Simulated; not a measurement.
**From band curvature to drive current**

Plane-wave DFT, PBEsol, scalar-relativistic PAW potentials, cutoff 420 eV, no spin-orbit coupling; no spin polarisation. Relaxed crystals whose conduction band edge is a single valley at Γ; masses by central differences along the Cartesian axes of the standard setting. A star marks a structure that wasn't matched here to a measured phase, so it may never have been made and needn't be stable; unstarred phases aren't always the most stable ones.

```csv
crystal,gap (eV),gap kind,m_x,m_y,m_z (mₑ)
GaN (P6_3mc),1.88,direct,0.173,0.173,0.156
AlGaAs₂ (R3m)*,0.82,direct,0.0554,0.0554,0.0818
SiS₂ (I-42d),2.90,indirect,0.595,0.595,0.369
InGa₂N₃ (Cmc2_1)*,1.00,direct,0.111,0.11,0.106
Ga₂AsP (R3m)*,0.96,direct,0.0774,0.0774,0.0915
AlGa₃N₄ (Pm)*,2.36,direct,0.199,0.206,0.211
```

Take a film 3 nm thick, normal along z, current along x, at 300 K. Work out the injection velocity, the density-of-states capacitance and the confinement shift.

For a non-degenerate gas v_T = √(2k_BT/πm_x) = 5.38×10⁶ cm/s ÷ √(m_x/mₑ); one valley with both spins has C_Q = e²√(m_x m_y)/πħ² = 66.9 μF/cm² × √(m_x m_y)/mₑ; hard walls lift the first subband by ħ²π²/(2m_z t²) = 376 meV nm² ÷ (t² m_z/mₑ).
```tsv
crystal	v_T (10⁷ cm/s)	C_Q (μF/cm²)	shift (meV)
GaN (P6_3mc)	1.29	11.6	268
AlGaAs₂ (R3m)*	2.29	3.7	511
SiS₂ (I-42d)	0.70	39.8	113
InGa₂N₃ (Cmc2_1)*	1.61	7.4	394
Ga₂AsP (R3m)*	1.93	5.2	457
AlGa₃N₄ (Pm)*	1.21	13.5	198
```

With a gate oxide of 1 nm equivalent thickness (3.45 μF/cm²), which gives the most current per gate overdrive in the ballistic limit?

The gate capacitance is the series value C_G = 1/(1/C_ox + 1/C_Q), and the current goes as C_G v_T: AlGaAs₂ (R3m)* 1.00, Ga₂AsP (R3m)* 0.98, InGa₂N₃ (Cmc2_1)* 0.93, GaN (P6_3mc) 0.84, AlGa₃N₄ (Pm)* 0.81, SiS₂ (I-42d) 0.54 (relative). For an isotropic mass C_G v_T peaks where C_Q = C_ox, at about 0.05 mₑ. This measure doesn't part those within 10 % of the top value: AlGaAs₂ (R3m)*, Ga₂AsP (R3m)*, InGa₂N₃ (Cmc2_1)*. C_Q is the degenerate value and v_T the non-degenerate one; at high drain bias only forward-going states fill, which halves C_Q, while degeneracy raises the velocity, so values within about 10 % of each other aren't ranked. Scattering and the charge centroid are left out, and so are side valleys, which confinement lifts less and can make the lowest. Where the shift is over a third of the gap (AlGaAs₂ (R3m)*, InGa₂N₃ (Cmc2_1)*, Ga₂AsP (R3m)*) the band isn't parabolic that far up, so the true shift is smaller and the mass larger. Semilocal functionals give gaps too small and so, as a rule, masses too light.

Cost: about 24 core-minutes for the runs cited, on Arm Neoverse N1, Intel Xeon Platinum 8488C (Sapphire Rapids), Intel Xeon Platinum 8259CL (Skylake/Cascade Lake) and other processors (shared hosts).